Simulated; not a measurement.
Ta₂C, DFT, LDA, all-electron LAPW, scalar-relativistic, run on 1 thread of Intel(R) Xeon(R) Platinum 8488C (Sapphire Rapids) on a shared host.

The cell comes from COD entry 8101059, which wasn't checked; take it as a given geometry. The listed cell was then made from it by scaling, straining or moving an atom.

Command: `dft run input.yaml --threads 1 --pin off --max-ram 4096MiB --backend cpu --events-out ev --progress --plain --runs-dir out`

```yaml
crystal:
  lattice:
    - [3.1264702139, 0.0, 0.0]
    - [-1.5632351069, 2.7076026294, 0.0]
    - [0.0, 0.0, 4.9791585706]
  atoms:
    - { symbol: Ta, position: [0.3333333333, 0.6666666667, 0.25201] }
    - { symbol: Ta, position: [0.6666666667, 0.3333333333, 0.74799] }
    - { symbol: C, position: [0.0, 0.0, 0.0] }
kpoints:
  mp_grid: { grid: [15, 15, 8] }
  band_path:
    path:
      - [0.0, 0.0, 0.0]
      - [0.5, 0.0, 0.0]
      - [0.3333333333, 0.3333333333, 0.0]
      - [0.0, 0.0, 0.0]
      - [0.0, 0.0, 0.5]
      - [0.5, 0.0, 0.5]
      - [0.3333333333, 0.3333333333, 0.5]
      - [0.0, 0.0, 0.5]
      - [0.5, 0.0, 0.5]
    npoints: 5
scf:
  occupations: { method: fermi_dirac, width: 0.03 }
hamiltonian:
  xc: lda
  pseudopotentials: { kind: all_electron, lapw: { basis_error: 0.001 } }
output:
  forces: true
  stress: true
  eigenvalues: true
```

Task: How large is the problem that the program sets up?

Result: 192 irreducible k-points, 603 plane waves at Γ, 56 bands.

Task: About how long does it take, and how much memory does it use?

Result: 98 s of wall time for 11 SCF iterations, with a peak of 1.2 GiB. Times on shared machines scatter by tens of per cent.
